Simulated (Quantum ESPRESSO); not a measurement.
Set up this calculation in Quantum ESPRESSO 7.5, as the native input.

```yaml
Task: single point
Functional: PBE0
Potentials_or_basis: SG15 PBE 1.2
Cutoff: 952 eV
Density_cutoff: 3810 eV
k_mesh: 4 × 4 × 4
Occupations: fixed
Spin: no spin polarisation
q_mesh_for_exact_exchange: 2 × 2 × 2
Cutoff_for_exact_exchange: 1904.8 eV
Mixing_beta: 0.5
Most_SCF_iterations: 120
SCF_threshold: 1e-07 Ry
```

Crystal: GeSe.

```xyz
2
Lattice="0.0000 2.8085 2.8085 2.8085 0.0000 2.8085 2.8085 2.8085 0.0000" Properties=species:S:1:pos:R:3 pbc="T T T"
Se    2.8085    2.8085    2.8085
Ge    0.0000    0.0000    0.0000
```

Measurements of this composition are mostly on another form, of space group No. 62.

The input as run:

pw.in

```
&CONTROL
  calculation = 'scf'
  prefix = 'pwscf'
  outdir = './tmp'
  pseudo_dir = './pseudo'
  tprnfor = .true.
  disk_io = 'nowf'
/
&SYSTEM
  ibrav = 0
  nat = 2
  ntyp = 2
  ecutwfc = 70
  nbnd = 14
  input_dft = 'pbe0'
  occupations = 'fixed'
  nqx1 = 2
  nqx2 = 2
  nqx3 = 2
  ecutfock = 140
/
&ELECTRONS
  conv_thr = 1d-07
  electron_maxstep = 120
  mixing_beta = 0.5
  adaptive_thr = .true.
/
ATOMIC_SPECIES
Se    78.9710 Se_ONCV_PBE-1.2.upf
Ge    72.6300 Ge_ONCV_PBE-1.2.upf
CELL_PARAMETERS angstrom
   0.0000000000    2.8084536552    2.8084536552
   2.8084536552    0.0000000000    2.8084536552
   2.8084536552    2.8084536552    0.0000000000
ATOMIC_POSITIONS crystal
Se     0.5000000000    0.5000000000    0.5000000000
Ge     0.0000000000    0.0000000000    0.0000000000
K_POINTS automatic
4 4 4 0 0 0
```

Potentials or basis: SG15 PBE 1.2.

Run with:

```console
$ OMP_NUM_THREADS=1 pw.x -in pw.in > pw.out
```

Wall time 28 s on 1 thread of Intel(R) Xeon(R) 6975P-C (Granite Rapids) (shared host), peak memory 0.3 GiB.
